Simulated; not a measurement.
## Harmonic thermodynamics of AlGaN₂

Level of theory: DFT PBE, scalar-relativistic, plane waves, PAW. Settings: 420 eV plane-wave cutoff, Γ-centred 12×12×6 mesh, fixed occupations. No spin polarisation. Phonons by linear response, acoustic sum rule imposed.

Equilibrium structure at this level:
```
Al Ga N
1.0
     3.17222    0.00000    0.00000
    -1.58611    2.74722    0.00000
     0.00000    0.00000    5.14290
Al Ga N
1 1 2
Cartesian
  0.0000 0.0000 5.1393
  1.5861 0.9157 2.5574
  1.5861 0.9157 0.5744
  0.0000 0.0000 3.2306
```

It was relaxed at this level from a Materials Project cell. The q mesh is coarse, so values between its points are rough.

Force constants from linear response on a 3×3×1 q mesh, interpolated to a fine mesh.

(1) How much zero-point energy does an atom carry?

(2) How large are the vibrational entropy and heat capacity at 300 K?

(3) Tabulate them against temperature.

## Answers

(1) 83.6 meV.

(2) S = 1.69 k_B and C_V = 2.03 k_B per atom, 68 % of the Dulong–Petit value.

(3)
| T (K) | F_vib (meV/atom) | S (k_B/atom) | C_V (k_B/atom) |
| --- | --- | --- | --- |
| 100 | 82.9 | 0.30 | 0.61 |
| 200 | 77.5 | 0.98 | 1.44 |
| 300 | 65.9 | 1.69 | 2.03 |
| 400 | 48.6 | 2.32 | 2.37 |
| 500 | 26.1 | 2.87 | 2.56 |
| 600 | -0.7 | 3.35 | 2.68 |
| 700 | -31.5 | 3.77 | 2.76 |
| 800 | -65.6 | 4.14 | 2.81 |
| 900 | -102.8 | 4.48 | 2.85 |
| 1000 | -142.7 | 4.78 | 2.88 |

Cost: the PBE phonon run behind this needed 7.4 min on one thread of Intel Xeon 6975P-C (Granite Rapids), with a peak memory of 1.5 GiB. The command was `dft run input.yaml --threads 1 --pin off --max-ram 2560MiB --backend cpu --events-out ev --progress --plain --runs-dir out`. The host was shared, so the time is rough. The program was a development build.
